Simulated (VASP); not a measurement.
A run of VASP 6.6.1:

The input INCAR:

```
SYSTEM = V2O5
PREC = Accurate
ENCUT = 600
EDIFF = 1E-7
ISMEAR = 0
SIGMA = 0.03
LREAL = .FALSE.
LASPH = .TRUE.
NELM = 80
ALGO = Normal
ISIF = 3
LWAVE = .FALSE.
LCHARG = .FALSE.
GGA = PE
IVDW = 12
IBRION = 2
NSW = 90
EDIFFG = -0.005
KPAR = 4
```

Contents of KPOINTS:

```
regular mesh
0
G
  8 4 6
  0 0 0
```

The input POSCAR:

```
V2O5                                    
1.0
    3.5497323654      0.0000000000      0.0000000000
    0.0000000000     11.6480951626      0.0000000000
    0.0000000000      0.0000000000      4.3258229906
  V               O             
     4    10
Direct
     0.0000000000000000    0.8523283957009850    0.1107680751213381
     0.0000000000000000    0.1476716042990151    0.1107680751213381
     0.5000000000000000    0.3523283957009850    0.8892319248786620
     0.5000000000000000    0.6476716042990150    0.8892319248786620
     0.0000000000000000    0.8552369362799495    0.4793138864631115
     0.0000000000000000    0.1447630637200508    0.4793138864631115
     0.5000000000000000    0.3552369362799492    0.5206861135368888
     0.5000000000000000    0.6447630637200505    0.5206861135368888
     1.0000000000000000    0.6812787358975544    0.9971763030510001
     0.0000000000000000    0.3187212641024459    0.9971763030510001
     0.5000000000000000    0.1812787358975543    0.0028236969489996
     0.5000000000000000    0.8187212641024456    0.0028236969489996
     0.0000000000000000    0.0000000000000000    0.0034463303615541
     0.5000000000000000    0.5000000000000000    0.9965536696384458
```

Potentials or basis: VASP PAW PBE potentials, release 64 (V_sv, O).

The run is started by

```bash
$ cat potpaw_PBE.64/V_sv/POTCAR potpaw_PBE.64/O/POTCAR > POTCAR
$ mpirun -np 4 vasp_std > vasp.out
```

Hardware: 4 MPI ranks on Intel(R) Xeon(R) 6975P-C (Granite Rapids) (shared host).

Estimate the wall time of this run.

Wall time 31 min on 4 MPI ranks on Intel(R) Xeon(R) 6975P-C (Granite Rapids), with other jobs on the host, peak memory 0.75 GiB a rank. Counts: scf iterations 149, k points 60, ion steps 22.
